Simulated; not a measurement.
# CuCl2 (I4/mmm): reference runs, part 2 of 2

Earlier steps stand in the parts before.

**10. Single point, PBE, 49.29 Å³/atom (volume scaled by 1.06)**

Input file input.yaml:

```yaml
crystal:
  lattice:
    - [-2.2990831492, 2.2990831492, 6.9944450594]
    - [2.2990831492, -2.2990831492, 6.9944450594]
    - [2.2990831492, 2.2990831492, -6.9944450594]
  atoms:
    - { symbol: Cu, position: [0.0, 0.0, 0.0] }
    - { symbol: Cl, position: [0.0, 0.5, 0.5] }
    - { symbol: Cl, position: [0.5, 0.0, 0.5] }
hamiltonian:
  xc: pbe
  pseudopotentials: { kind: paw }
kpoints:
  mp_grid: { grid: [8, 8, 8] }
scf:
  occupations: { method: fermi_dirac, width: 0.05 }
output:
  forces: true
  stress: true
  eigenvalues: true
```

Potentials or basis: built-in PAW.

Started as:

```bash
> dft run input.yaml --threads 2 --pin off --max-ram 5120MiB --backend cpu --events-out ev --progress --plain --runs-dir out
```

Standard output:

```text
Warning: RAYON_NUM_THREADS=2 ignored (pool sized by the plan → 2); use --threads N
basis.fft_grid_basis auto: the FFT boxes are laid along the combinations [[1, 0, 1], [0, 1, 1], [0, 0, 1]] of the cell's own vectors, 4.598, 4.598 and 7.713 Å long. The dense box has 32×32×54 points. Along the cell's own vectors, as sized, it would have 54×54×54, 2.85 times as many. Of the 16 symmetry operations that the crystal satisfies within crystal.symmetry.tolerance (time reversal apart; of a slab, those that keep its plane) the dense box along the cell's own vectors carries 16, and the one as laid loses 12 of those. basis.fft_grid_basis: typed keeps the cell's own vectors: state it where this run's energies or levels are differenced outside the engine with another run's, or held beside a run that keeps those vectors.
Engine: dft, aarch64-unknown-linux-gnu
Pseudopotentials: kind: paw
Pseudopotential: Cu, paw, valence charge 19, recommended cutoff 420 eV (normal), Cu.paw
Pseudopotential: Cl, paw, valence charge 7, recommended cutoff 420 eV (normal), Cl.paw
Functional definition: PBE
  parameter kappa = 0.804
  parameter beta = 0.06672455060314922
  exchange = pbe_x(kappa = kappa, mu = beta*pi^2/3)
  correlation = pbe_c(beta = beta)
Crystal: 3 atoms, lattice volume = 147.884 Å³
Basis set: ecut = 420 eV, 2879 PW (Γ), FFT grids on a1+a3, a2+a3, a3, exchange–correlation on 64×64×108 points (8 copies of the dense FFT grid, shifted against one another)
Bands: 21, of which v1, the nominal top of the filled ones, is band 17 counted from 1 (16 counted from 0)
Symmetry: 16 space group operations
Space group: I4/mmm (ITA 139), of the structure as read, at distance tolerance 5.3e-5 Å
k-points: 59 of 512
Non-local potential: Cu, projectors of the file, l = 0: 3, l = 1: 2, l = 2: 3, l = 3: 1
Non-local potential: Cl, projectors of the file, l = 0: 2, l = 1: 2, l = 2: 2
PAW form: soft (Blöchl's): semilocal exchange-correlation on the pseudo side does not see the compensation charge
PAW one-centre angular grid: Cu, 590 points (default); XC on 64 Gauss nodes
PAW one-centre angular grid: Cl, 110 points (default); XC on 64 Gauss nodes
Initial density: superposition of atomic densities (neutral atoms: chi_scale 0, normalization atom), corrected by the library's trained network
Initial wavefunctions: pseudopotential atomic-orbital guess
Functional: x = pbe(κ = 0.804, μ = 0.2195149727645171), c = pbe(β = 0.06672455060314922)
SCF iter   1: F=—  HF=-8785.114245 eV  |F-HF|=—  |Δ(HF+E_count)|=         —  Δρ=7.60e-3  dr2=7.28e-2  ethr=1.77e-3  ⟨swp⟩=7.5  Hψ=7024  notcnv=0
preconditioner: auto → LDOS  [insulator: Δε(μ)=0.143 eV  Ē_g=10.209 eV  σ=0.050 eV  W_gap=0.53  n_scr=24 (ndim 8)  ℏωp=15.3 eV  f_vac=0.533  D(μ)=1.26/eV (n_scr^D=2)  ε∞_Penn≈3.2  β→1.0]
SCF iter   2: F=—  HF=-8785.111140 eV  |F-HF|=—  |Δ(HF+E_count)|=   3.11e-3  Δρ=8.55e-3  dr2=7.47e-2  ethr=2.21e-4  ⟨swp⟩=3.3  Hψ=2655  notcnv=0  defer=3
SCF iter   3: F=—  HF=-8785.105992 eV  |F-HF|=—  |Δ(HF+E_count)|=   5.15e-3  Δρ=1.96e-3  dr2=4.33e-3  ethr=2.21e-4  ⟨swp⟩=2.0  Hψ=1918  notcnv=0  defer=3
SCF iter   4: F=—  HF=-8785.105579 eV  |F-HF|=—  |Δ(HF+E_count)|=   4.12e-4  Δρ=3.11e-4  dr2=1.05e-4  ethr=1.31e-5  ⟨swp⟩=2.5  Hψ=1861  notcnv=0  defer=3
SCF iter   5: F=—  HF=-8785.105573 eV  |F-HF|=—  |Δ(HF+E_count)|=   6.18e-6  Δρ=1.94e-5  dr2=1.82e-7  ethr=3.17e-7  ⟨swp⟩=2.0  Hψ=1865  notcnv=0  defer=3
SCF iter   6: F=—  HF=-8785.105567 eV  |F-HF|=—  |Δ(HF+E_count)|=   6.06e-6  Δρ=5.53e-6  dr2=3.41e-8  ethr=3.03e-10  ⟨swp⟩=7.4  Hψ=6000  notcnv=0
SCF iter   7: F=-8785.105567 eV  HF=-8785.105567 eV  |F-HF|=5.91e-9  |Δ(HF+E_count)|=   1.83e-9  Δρ=2.36e-6  dr2=6.34e-9  ethr=1.03e-10  ⟨swp⟩=2.9  Hψ=3562  notcnv=0
SCF 1 converged in 7 iterations: F = -8785.105567 eV  dr2 = 6.34e-9
SCF converged after 7 iterations
Free energy (F): -8785.105567 eV
Harris-Foulkes:  -8785.105567 eV  (|F-HF|=5.91e-9)
Internal energy: -8785.087662 eV  (E = F + TS)
E sigma→0 (E₀):  -8785.096615 eV
Entropy (-TS):   -0.017905 eV (-5.968 meV/atom)
Fermi energy:    -2.236223 eV
--- Per-component energies (eV) ---
  E_band       = -802.837749
  E_kinetic    = 617.311638
  E_local      = -9501.414000  (includes V_loc(G=0)·N_el)
  E_nonlocal   = 453.911180
  E_hartree    = 4218.262686
  E_xc         = -299.713387
  E_vxc        = -354.052963  (∫ρ·V_xc dr)
  E_paw        = -2986.697595  (= ΣΔE_a)
  E_vpaw       = -455.127551  (= ΣTr[D̂ρ^β])
  E_aug_tail   = 0.000447  (compensation charges beyond the density's cutoff)
  E_ewald      = -1286.748631
  E_smearing   = -0.017905  (= −TS)
  E_closure    = -0.000000  (closes the sum)
  Σ components = -8785.105567   (vs F -8785.105567, Δ=0.00e0)
--- Forces (eV/Å), atoms counted from 1 ---
  atom   1  Cu    -0.00000000    -0.00000000     0.00000000
  atom   2  Cl    -0.00000000     0.00000000     0.00000000
  atom   3  Cl    -0.00000000     0.00000000     0.00000000
  max |Σ_I F_I| component: 2.10e-28 eV/Å
--- Stress (GPa, compression-positive) ---
       -1.295888      -0.000000       0.000000
       -0.000000      -1.295888      -0.000000
        0.000000      -0.000000      -0.008472
  P = ⅓ Tr σ = -0.8667 GPa (-8.667 kbar)
--- Band table (eV; the first three rows and the last of 59) ---
  k-point 0: bands = ["-113.6439", "-71.2161", "-71.2161", "-70.6623", "-16.5884", "-15.5910", "-5.7717", "-5.7717", "-4.3336", "-4.0230", "-3.7533", "-3.6036", "-3.6036", "-3.4010", "-3.1204", "-2.8522", "-2.8522", "0.8075", "3.6547", "5.5814", "6.7640"]
  k-point 1: bands = ["-113.6439", "-71.2161", "-71.2161", "-70.6623", "-16.5057", "-15.6476", "-6.1023", "-5.8315", "-4.3768", "-4.2852", "-3.8288", "-3.5591", "-3.4442", "-3.3730", "-3.0016", "-2.9363", "-2.5607", "1.4552", "3.9083", "5.2210", "7.1573"]
  k-point 2: bands = ["-113.6439", "-71.2161", "-71.2161", "-70.6623", "-16.2932", "-15.7787", "-6.8358", "-5.9894", "-4.9849", "-4.4399", "-4.1599", "-3.2743", "-3.0743", "-3.0522", "-2.9665", "-2.7020", "-1.8557", "2.8330", "4.3549", "4.6764", "6.8544"]
  k-point 58: bands = ["-113.6439", "-71.2161", "-71.2161", "-70.6624", "-16.5883", "-15.5910", "-5.7719", "-5.7719", "-4.3491", "-4.0230", "-3.7533", "-3.6035", "-3.6035", "-3.3989", "-3.1181", "-2.8522", "-2.8522", "0.8647", "3.9152", "5.1289", "7.4786"]
```

It took 4.5 s on 2 threads of Arm Neoverse V2, shared host; peak memory 0.46 GiB.

What came out:

- Free energy: -8785.1056 eV
- Pressure: -0.9 GPa
- Band gap on the k mesh: none (metal or under the smearing width)

Caveat: an odd number of electrons without spin polarisation forces a metal; a magnetic or distorted state may lie lower; the run has no spin polarisation; semilocal functionals often make such compounds metallic where correlation or magnetic order opens a gap, which also shifts bond lengths.

**11. Equation of state, PBE**

Potentials or basis: built-in PAW.

No new run: the results of the series are fitted here.

What came out:

* Equilibrium volume: 47.11 Å³/atom
* Bulk modulus at fixed shape and positions: 21 GPa
* Pressure derivative of the bulk modulus: 4.9

Energy against volume, from the lowest point:
| volume (Å³/atom) | energy (meV/atom) |
| --- | --- |
| 43.714 | 18.79 |
| 44.644 | 9.44 |
| 45.574 | 3.43 |
| 46.505 | 0.39 |
| 47.435 | 0.00 |
| 48.365 | 1.96 |
| 49.295 | 6.02 |

Caveat: the cell was scaled at fixed shape and fractional positions, which overstates the stiffness of a crystal with free parameters, most of all of layers and chains; the run has no spin polarisation.

**12. The runs side by side**

```tsv
task	cell	gap on the mesh (eV)	pressure (GPa)
single point	as given	none	0.3
single point	atoms moved at random, drawn with an rms of 0.05 Å	none	0.3
equation of state	as given	-	-
```

Alike in all rows: level PBE; potentials or basis built-in PAW; no spin polarisation; k mesh 8 × 8 × 8; cutoff (eV) 420; smearing fermi-dirac 0.05 eV.

Caveats: the run has no spin polarisation; an odd number of electrons without spin polarisation forces a metal (some runs); a magnetic or distorted state may lie lower (some runs); semilocal functionals often make such compounds metallic where correlation or magnetic order opens a gap, which also shifts bond lengths (some runs); the cell was scaled at fixed shape and fractional positions, which overstates the stiffness of a crystal with free parameters, most of all of layers and chains (some runs).

Absolute energies hang on the potentials; compare differences alone.
